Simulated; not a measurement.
# K2Se: pressure against volume

The task here is to estimate one member of a computed series from the others.

Program: an electronic-structure code. Level of theory: DFT LDA, scalar-relativistic. These are calculated values, not measurements.

### The structure to begin with

It takes space group Fm-3m (No. 225, cubic). The conventional cell has a = 7.676 Å, b = 7.676 Å, c = 7.676 Å, α = 90.00°, β = 90.00°, γ = 90.00°. K (site symmetry -43m) has 4 Se at 3.32 Å as nearest neighbours. Se (site symmetry m-3m) has 8 K at 3.32 Å as nearest neighbours.

As a file:

```cif
data_structure
_symmetry_space_group_name_H-M 'P 1'
_symmetry_Int_Tables_number 1
_cell_length_a 5.4278
_cell_length_b 5.4278
_cell_length_c 5.4278
_cell_angle_alpha 60.000
_cell_angle_beta 60.000
_cell_angle_gamma 60.000
_cell_volume 113.07
loop_
_atom_site_label
_atom_site_type_symbol
_atom_site_fract_x
_atom_site_fract_y
_atom_site_fract_z
_atom_site_occupancy
K1 K 0.25000 0.25000 0.25000 1
K2 K 0.75000 0.75000 0.75000 1
Se1 Se 0.00000 0.00000 0.00000 1
```

Atoms are numbered in the order of the input: K1, K2, Se3.

Set-up of the first run:

Input file input.yaml:

```yaml
crystal:
  lattice:
    - [0.0, 3.7861287765, 3.7861287765]
    - [3.7861287765, 0.0, 3.7861287765]
    - [3.7861287765, 3.7861287765, 0.0]
  atoms:
    - { symbol: K, position: [0.25, 0.25, 0.25] }
    - { symbol: K, position: [0.75, 0.75, 0.75] }
    - { symbol: Se, position: [0.0, 0.0, 0.0] }
kpoints:
  mp_grid: { grid: [6, 6, 6] }
  band_path:
    path:
      - [0.0, 0.0, 0.0]
      - [0.5, 0.0, 0.5]
      - [0.625, 0.25, 0.625]
      - [0.375, 0.375, 0.75]
      - [0.0, 0.0, 0.0]
      - [0.5, 0.5, 0.5]
      - [0.5, 0.25, 0.75]
      - [0.5, 0.0, 0.5]
    npoints: 5
scf:
  occupations: { method: fermi_dirac, width: 0.03 }
hamiltonian:
  xc: lda
  pseudopotentials: { kind: all_electron, lapw: { basis_error: 0.001 } }
output:
  forces: true
  stress: true
  eigenvalues: true
```

On the command line:

```bash
dft run input.yaml --threads 1 --pin off --max-ram 4096MiB --backend cpu --events-out ev --progress --plain --runs-dir out
```

Among the steps run: Volume × 0.96, LAPW; Volume × 0.96, PAW; Volume × 0.96, crystal datasets; Volume × 0.99, LAPW; Volume × 0.99, PAW; Volume × 0.99, crystal datasets; Volume × 1.02, LAPW; Volume × 1.02, PAW; Volume × 1.02, crystal datasets; Volume × 1.06, LAPW; Volume × 1.06, PAW; Volume × 1.06, crystal datasets.

One of the session's tables, all rows but one given; the rest of the session is left out.

It belongs to the step «The equation of state». 

```
          method  volume (Å³/atom)  pressure (GPa)  gap on the k mesh (eV)
            LAPW            36.182           -0.87                    1.98
            LAPW            37.313               ?                       ?
            LAPW            38.444           -1.74                    1.86
            LAPW            39.951           -2.17                    1.78
             PAW            36.182           -0.87                    1.98
             PAW            37.313           -1.35                    1.92
             PAW            38.444           -1.74                    1.86
             PAW            39.951           -2.17                    1.78
crystal datasets            36.182           -0.87                    1.98
crystal datasets            37.313           -1.35                    1.92
crystal datasets            38.444           -1.74                    1.86
crystal datasets            39.951           -2.17                    1.78
```

Q: Estimate the row for LAPW, 37.313 from the others.

**Answer.** pressure (GPa): -1.34; gap on the k mesh (eV): 1.92. In the column «pressure (GPa)» it lies between crystal datasets, 37.313 (-1.35) and LAPW, 36.182 (-0.87).

Caveats from the session: Warnings in the runs' records: crystal datasets made.

Time and hardware: 12 timed runs behind this (inputs of 3 atoms) needed 3.2 to 9.6 s of wall time each (median 4.2 s), on one thread of Arm Neoverse V1. The hosts were shared with other jobs. The program was a development build.
